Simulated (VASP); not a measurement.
Input of a VASP 6.6.1 run:

Contents of INCAR:

```
AGGAC = 1.0
AGGAX = 1.0
ALDAC = 0.0
ALDAX = 1.0
ALGO = Normal
EDIFF = 1E-6
EDIFFG = -0.01
ENCUT = 600
GGA = B5
IBRION = 2
ISIF = 3
ISMEAR = -1
IVDW = 12
LASPH = T
LCHARG = F
LREAL = F
LWAVE = F
NELM = 80
NSW = 60
PREC = Accurate
SIGMA = 0.05
VDW_A1 = 0.4298
VDW_A2 = 4.2359
VDW_S6 = 1.0
VDW_S8 = 2.6996
```

KPOINTS

```
k-points
0
Gamma
  4 4 4
```

POSCAR

```
CsAuBr3
1.0
   -3.8796000000      3.8796000000      5.6539500000
    3.8796000000     -3.8796000000      5.6539500000
    3.8796000000      3.8796000000     -5.6539500000
Au Cs Br
2 2 6
Direct
    0.5000000000      0.5000000000      0.0000000000
    0.0000000000      0.0000000000      0.0000000000
    0.2500000000      0.7500000000      0.5000000000
    0.7500000000      0.2500000000      0.5000000000
    0.2878000000      0.2878000000      0.0000000000
    0.7122000000      0.7122000000      0.0000000000
    0.7780000000      0.2220000000      0.0000000000
    0.7780000000      0.7780000000      0.5560000000
    0.2220000000      0.7780000000      0.0000000000
    0.2220000000      0.2220000000      0.4440000000
```

Potentials or basis: VASP PAW PBE potentials, release 64 (Au, Cs_sv, Br).

Run with:

```bash
$ cat potpaw_PBE.64/Au/POTCAR potpaw_PBE.64/Cs_sv/POTCAR potpaw_PBE.64/Br/POTCAR > POTCAR
$ mpirun -np 1 vasp_std > vasp.out
```

(1) What does it give for the relaxed volume?

(2) Predict the band gap on the k mesh.

## Answers

(1) 34.50 Å³/atom.

(2) 0.32 eV, direct.

Caveat: the PAW data sets were made with another functional, which shifts forces and pressure a little; spin-orbit coupling is left out, which moves the levels of the heavy elements.

Run time: the BLYP+D3(BJ) cell relaxation behind this (10 atoms in its input) took 28 min on one MPI rank of Intel Xeon 6975P-C (Granite Rapids). The host was shared, so the time is rough.
